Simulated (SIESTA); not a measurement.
# ScF3 (Pm-3m) in SIESTA: further runs, part 2 of 2

SIESTA 5.4.2. The steps go on from the part before.

### Step 3. Single point, PBE, 15.18 Å³/atom

The input, ScF3.fdf:

```
SystemName                      ScF3
SystemLabel                     ScF3
NumberOfSpecies                 2
NumberOfAtoms                   4
%block ChemicalSpeciesLabel
  1  21 Sc
  2   9 F
%endblock ChemicalSpeciesLabel

LatticeConstant                 1.0 Ang
%block LatticeVectors
     3.9305402819     0.0000000000     0.0000000000
     0.0000000000     3.9305402819     0.0000000000
     0.0000000000     0.0000000000     3.9305402819
%endblock LatticeVectors
AtomicCoordinatesFormat         Fractional
%block AtomicCoordinatesAndAtomicSpecies
     0.0000000000     0.0000000000     0.0000000000  1  Sc
     0.0000000000     0.0000000000     0.5000000000  2  F
     0.0000000000     0.5000000000     0.0000000000  2  F
     0.5000000000     0.0000000000     0.0000000000  2  F
%endblock AtomicCoordinatesAndAtomicSpecies

%block kgrid.MonkhorstPack
    7   0   0  0.0
    0   7   0  0.0
    0   0   7  0.0
%endblock kgrid.MonkhorstPack
XC.Functional                   GGA
XC.Authors                      PBE
PAO.BasisSize                   DZP
PAO.EnergyShift                 0.002 Ry
Mesh.Cutoff                     800 Ry
OccupationFunction              FD
ElectronicTemperature           0.05 eV
MaxSCFIterations                120
SCF.MustConverge                false
SCF.Mixer.Method                Pulay
SCF.Mixer.Weight                0.25
SCF.Mixer.History               8
SCF.DM.Tolerance                5.0e-05
SCF.H.Tolerance                 1.0e-03 eV
WriteForces                     true
Charge.Mulliken                 end
```

Potentials or basis: SG15 1.2 (PBE files) or PseudoDojo by element, DZP (energy shift 0.002 Ry).

Command:

```
siesta < ScF3.fdf > ScF3.out 2>&1
```

Results (log left out):

* Free energy: -3207.8521 eV
* Pressure: 12.5 GPa
* Band gap on the k mesh: 6.32 eV, indirect (least direct gap 6.84 eV)

Caveat: semicore shells carry a single zeta, which can move pressures by several GPa and volumes by a few percent; an odd mesh through Γ misses points on the zone boundary, where band edges often lie; the basis of atomic orbitals isn't converged, which shifts pressures, moduli and gaps.

### Step 4. Single point, PBE, 15.50 Å³/atom

ScF3.fdf, as its differences from that of step 3:

```diff
@@ -11,5 +11,5 @@
 %block LatticeVectors
-     3.9305402819     0.0000000000     0.0000000000
-     0.0000000000     3.9305402819     0.0000000000
-     0.0000000000     0.0000000000     3.9305402819
+     3.9582210551     0.0000000000     0.0000000000
+     0.0000000000     3.9582210551     0.0000000000
+     0.0000000000     0.0000000000     3.9582210551
 %endblock LatticeVectors
```

Command:

```
siesta ScF3.fdf > ScF3.out 2>&1
```

It converged, with:

- Free energy: -3207.9413 eV
- Pressure: 9.7 GPa
- Band gap on the k mesh: 6.21 eV, indirect (least direct gap 6.73 eV)

Caveat: semicore shells carry a single zeta, which can move pressures by several GPa and volumes by a few percent; an odd mesh through Γ misses points on the zone boundary, where band edges often lie; the basis of atomic orbitals isn't converged, which shifts pressures, moduli and gaps.

### Step 5. Single point, PBE, 15.83 Å³/atom

ScF3.fdf, as its differences from that of step 4:

```diff
@@ -11,5 +11,5 @@
 %block LatticeVectors
-     3.9582210551     0.0000000000     0.0000000000
-     0.0000000000     3.9582210551     0.0000000000
-     0.0000000000     0.0000000000     3.9582210551
+     3.9855199940     0.0000000000     0.0000000000
+     0.0000000000     3.9855199940     0.0000000000
+     0.0000000000     0.0000000000     3.9855199940
 %endblock LatticeVectors
```

Command:

```
siesta < ScF3.fdf > ScF3.out 2>&1
```

It converged, with:

| Quantity | Value |
| --- | --- |
| Free energy | -3208.0085 eV |
| Pressure | 7.1 GPa |
| Band gap on the k mesh | 6.11 eV, indirect (least direct gap 6.62 eV) |

Caveat: semicore shells carry a single zeta, which can move pressures by several GPa and volumes by a few percent; an odd mesh through Γ misses points on the zone boundary, where band edges often lie; the basis of atomic orbitals isn't converged, which shifts pressures, moduli and gaps.

### Step 6. Single point, PBE, 16.15 Å³/atom

ScF3.fdf, as its differences from that of step 5:

```diff
@@ -11,5 +11,5 @@
 %block LatticeVectors
-     3.9855199940     0.0000000000     0.0000000000
-     0.0000000000     3.9855199940     0.0000000000
-     0.0000000000     0.0000000000     3.9855199940
+     4.0124500000     0.0000000000     0.0000000000
+     0.0000000000     4.0124500000     0.0000000000
+     0.0000000000     0.0000000000     4.0124500000
 %endblock LatticeVectors
```

Potentials or basis: SG15 1.2 (PBE files) or PseudoDojo by element, DZP (energy shift 0.002 Ry).

Command:

```
siesta ScF3.fdf > ScF3.out 2>&1
```

It converged, with:

| Quantity | Value |
| --- | --- |
| Free energy | -3208.0561 eV |
| Pressure | 4.7 GPa |
| Band gap on the k mesh | 6.00 eV, indirect (least direct gap 6.52 eV) |

Caveat: semicore shells carry a single zeta, which can move pressures by several GPa and volumes by a few percent; an odd mesh through Γ misses points on the zone boundary, where band edges often lie; the basis of atomic orbitals isn't converged, which shifts pressures, moduli and gaps.

### Step 7. Single point, PBE, 16.47 Å³/atom

ScF3.fdf, as its differences from that of step 6:

```diff
@@ -11,5 +11,5 @@
 %block LatticeVectors
-     4.0124500000     0.0000000000     0.0000000000
-     0.0000000000     4.0124500000     0.0000000000
-     0.0000000000     0.0000000000     4.0124500000
+     4.0390232910     0.0000000000     0.0000000000
+     0.0000000000     4.0390232910     0.0000000000
+     0.0000000000     0.0000000000     4.0390232910
 %endblock LatticeVectors
```

Command:

```
siesta < ScF3.fdf > ScF3.out 2>&1
```

Results (log left out):

| Item | Value |
| --- | --- |
| Free energy | -3208.0855 eV |
| Pressure | 2.6 GPa |
| Band gap on the k mesh | 5.90 eV, indirect (least direct gap 6.41 eV) |

Caveat: semicore shells carry a single zeta, which can move pressures by several GPa and volumes by a few percent; an odd mesh through Γ misses points on the zone boundary, where band edges often lie; the basis of atomic orbitals isn't converged, which shifts pressures, moduli and gaps.

### Step 8. Single point, PBE, 16.80 Å³/atom

ScF3.fdf, as its differences from that of step 7:

```diff
@@ -11,5 +11,5 @@
 %block LatticeVectors
-     4.0390232910     0.0000000000     0.0000000000
-     0.0000000000     4.0390232910     0.0000000000
-     0.0000000000     0.0000000000     4.0390232910
+     4.0652514499     0.0000000000     0.0000000000
+     0.0000000000     4.0652514499     0.0000000000
+     0.0000000000     0.0000000000     4.0652514499
 %endblock LatticeVectors
```

Command:

```
siesta ScF3.fdf > ScF3.out 2>&1
```

Results (log left out):

| Property | Result |
| --- | --- |
| Free energy | -3208.0986 eV |
| Pressure | 0.7 GPa |
| Band gap on the k mesh | 5.80 eV, indirect (least direct gap 6.30 eV) |

Caveat: semicore shells carry a single zeta, which can move pressures by several GPa and volumes by a few percent; an odd mesh through Γ misses points on the zone boundary, where band edges often lie; the basis of atomic orbitals isn't converged, which shifts pressures, moduli and gaps.

### Step 9. Single point, PBE, 17.12 Å³/atom

ScF3.fdf, as its differences from that of step 8:

```diff
@@ -11,5 +11,5 @@
 %block LatticeVectors
-     4.0652514499     0.0000000000     0.0000000000
-     0.0000000000     4.0652514499     0.0000000000
-     0.0000000000     0.0000000000     4.0652514499
+     4.0911454693     0.0000000000     0.0000000000
+     0.0000000000     4.0911454693     0.0000000000
+     0.0000000000     0.0000000000     4.0911454693
 %endblock LatticeVectors
```

Potentials or basis: SG15 1.2 (PBE files) or PseudoDojo by element, DZP (energy shift 0.002 Ry).

Command:

```
siesta ScF3.fdf > ScF3.out 2>&1
```

The run converged. Its results:

| Item | Value |
| --- | --- |
| Free energy | -3208.0976 eV |
| Pressure | -1.0 GPa |
| Band gap on the k mesh | 5.70 eV, indirect (least direct gap 6.18 eV) |

Caveat: semicore shells carry a single zeta, which can move pressures by several GPa and volumes by a few percent; an odd mesh through Γ misses points on the zone boundary, where band edges often lie; the basis of atomic orbitals isn't converged, which shifts pressures, moduli and gaps.

### Step 10. Equation of state, PBE

Potentials or basis: SG15 1.2 (PBE files) or PseudoDojo by element, DZP (energy shift 0.002 Ry).

This step only gathers the single runs of the series.

What came out:

```yaml
Equilibrium_volume: 16.93 Å³/atom
Bulk_modulus: 91 GPa
Pressure_derivative_of_the_bulk_modulus: "4.4 (rough: it moves with the points fitted)"
```

Energy against volume, from the lowest point:
```tsv
volume (Å³/atom)	energy (meV/atom)
15.181	61.62
15.504	39.32
15.827	22.52
16.150	10.63
16.473	3.28
16.796	0.00
17.119	0.25
```

Caveat: semicore shells carry a single zeta, which can move pressures by several GPa and volumes by a few percent; the basis of atomic orbitals isn't converged, which shifts pressures, moduli and gaps. PBE usually gives volumes a little too large and moduli too small.
